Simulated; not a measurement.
**K₃YV₂O₈, one structure, two calculations**

Cell: a Materials Project structure (computed, not necessarily an observed phase), its atoms then relaxed with PBE in this cell.

```cif
data_K3YV2O8
_symmetry_space_group_name_H-M 'P-3m1'
_symmetry_Int_Tables_number 164
_cell_length_a 6.0214
_cell_length_b 6.0214
_cell_length_c 7.8169
_cell_angle_alpha 90.000
_cell_angle_beta 90.000
_cell_angle_gamma 120.000
loop_
_atom_site_label
_atom_site_type_symbol
_atom_site_symmetry_multiplicity
_atom_site_Wyckoff_symbol
_atom_site_fract_x
_atom_site_fract_y
_atom_site_fract_z
K1 K 2 d 0.3333 0.6667 0.7018
K3 K 1 a 0.0000 0.0000 0.0000
Y Y 1 b 0.0000 0.0000 0.5000
V V 2 d 0.3333 0.6667 0.2515
O7 O 2 d 0.3333 0.6667 0.0389
O9 O 6 i 0.1755 0.8245 0.3277
```

One atom of each set is listed.

First run. Level of theory: DFT, PBE, plane waves and PAW, scalar-relativistic, 420 eV cutoff, Γ-centred 5×5×3 k-points, Fermi–Dirac smearing 0.02 eV.

| site | V_zz (10²¹ V/m²) | η |
| --- | --- | --- |
| K1 | -0.34 | 0.00 |
| K3 | -0.99 | 0.00 |
| Y | -1.54 | 0.00 |
| V | -2.23 | 0.00 |
| O7 | 0.28 | 0.00 |
| O9 | -1.93 | 0.87 |

Second run. The same atoms and settings, except that the functional is r2SCAN and the cutoff is 500 eV.

Problem. What does the second run give?

Solution. 

```
site   V_zz     η  change of V_zz
  K1  -0.34  0.00            0.00
  K3  -1.01  0.00           -0.02
   Y  -1.49  0.00           +0.05
   V  -2.05  0.00           +0.18
  O7   0.57  0.00           +0.29
  O9  -1.96  0.97           -0.03
```

The largest change of V_zz is on O7, from 0.28 to 0.57. In per cent, |V_zz| changes by +2 on K, -3 on Y, -8 on V, +1 on O (all sites that start above 0.5).

Without spin–orbit coupling (the program notes it for Y) the gradients can shift by some per cent, and by up to a factor of two, as the program warns.
For the second run: The largest force is 0.5 eV/Å, so the atoms aren't at the calculated equilibrium and relaxing them would move these values.

Of two timed runs behind this (inputs of 14 atoms), the shorter took 20 s of wall time and the longer 23 s, on one thread of Intel Xeon 6975P-C (Granite Rapids). Launch command: `dft run input.yaml --threads 1 --pin off --max-ram 2560MiB --backend cpu --events-out ev --progress --plain --runs-dir out`. The hosts were shared, so the times are rough. The program was a development build.
